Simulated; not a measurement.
**LaIrSi**

Method: PBE with spin–orbit coupling; two-component spinors; PAW, 420 eV, Γ-centred 4×4×4 mesh, 0.05 eV Gaussian smearing; PAW files: the program's generated set soft_2.

```cif
data_structure
_symmetry_space_group_name_H-M 'P2_13'
_symmetry_Int_Tables_number 198
_cell_length_a 6.4299
_cell_length_b 6.4299
_cell_length_c 6.4299
_cell_angle_alpha 90.000
_cell_angle_beta 90.000
_cell_angle_gamma 90.000
_cell_volume 265.83
loop_
_atom_site_label
_atom_site_type_symbol
_atom_site_symmetry_multiplicity
_atom_site_Wyckoff_symbol
_atom_site_fract_x
_atom_site_fract_y
_atom_site_fract_z
_atom_site_occupancy
La1 La 4 a 0.13582 0.13582 0.13582 1
Si1 Si 4 a 0.84054 0.84054 0.84054 1
Ir1 Ir 4 a 0.42491 0.42491 0.42491 1
```

The chain of runs began from a cell as deposited in COD, expanded in volume.

The pressure at this geometry is -0.1 GPa.

Task: Which orbitals carry the states at the Fermi level, and how many states are there?

Result: Within 0.1 eV of it: La 5d 38 %, Ir 5d 26 %, Si 3p 24 % (shares among the projected shells). The Fermi level sits on a steep edge: the density of states is 4.8, 3.9 and 3.0 states/eV per cell at −0.1, 0 and +0.1 eV.

Density of states (tetrahedra, averaged over 0.3 eV; states/eV per cell of 12 atoms; energy in eV from the Fermi level; projections on Löwdin-orthogonalised atomic orbitals, summed over sites):

```csv
E,total,Ir 5d,La 5d,Si 3p,Si 3s,La 4f j=5/2
-7.60,5.8,1.1,0.7,0.0,3.6,0.0
-7.30,0.0,0.0,0.0,0.0,0.0,0.0
-7.00,0.0,0.0,0.0,0.0,0.0,0.0
-6.70,0.0,0.0,0.0,0.0,0.0,0.0
-6.40,0.0,0.0,0.0,0.0,0.0,0.0
-6.10,0.0,0.0,0.0,0.0,0.0,0.0
-5.80,0.0,0.0,0.0,0.0,0.0,0.0
-5.50,0.0,0.0,0.0,0.0,0.0,0.0
-5.20,0.1,0.0,0.0,0.0,0.0,0.0
-4.90,5.8,1.4,0.7,2.4,0.1,0.0
-4.60,8.0,2.5,0.7,3.1,0.2,0.0
-4.30,12.7,7.0,0.8,3.6,0.2,0.0
-4.00,12.8,7.3,1.1,3.5,0.1,0.0
-3.70,11.2,6.6,0.9,2.9,0.1,0.0
-3.40,13.6,7.9,1.2,3.4,0.1,0.0
-3.10,10.8,6.7,1.1,2.1,0.1,0.0
-2.80,12.3,8.6,1.4,1.3,0.1,0.0
-2.50,18.5,12.8,2.2,1.7,0.2,0.1
-2.20,16.4,12.0,2.1,0.8,0.1,0.1
-1.90,11.1,8.3,1.1,0.6,0.1,0.1
-1.60,12.7,8.4,1.7,0.9,0.2,0.1
-1.30,8.3,4.0,1.4,1.4,0.2,0.1
-1.00,6.5,2.6,1.3,1.4,0.2,0.1
-0.70,9.7,3.1,2.3,2.6,0.3,0.2
-0.40,11.6,3.4,3.1,3.1,0.3,0.2
-0.10,5.1,1.3,1.7,1.2,0.1,0.1
0.20,2.7,0.5,1.1,0.6,0.0,0.1
0.50,6.5,1.1,3.1,1.0,0.1,0.2
0.80,9.7,1.3,5.2,1.0,0.1,0.4
1.10,13.4,1.8,6.3,1.2,0.1,1.3
1.40,8.6,0.9,3.1,0.8,0.1,1.8
1.70,11.9,0.6,2.1,0.6,0.1,4.7
```

Wall times with 12 atoms in the input: PBE single point, 81 s; PBE single point with spin-orbit coupling, 2.1 min. They ran on 4 threads of Arm Neoverse V1. Launch command: `dft run input.yaml --threads 4 --pin off --max-ram 8192MiB --backend cpu --events-out ev --progress --plain --runs-dir out`. Each time covers all that its run computed. The hosts were shared, and the program was a development build.
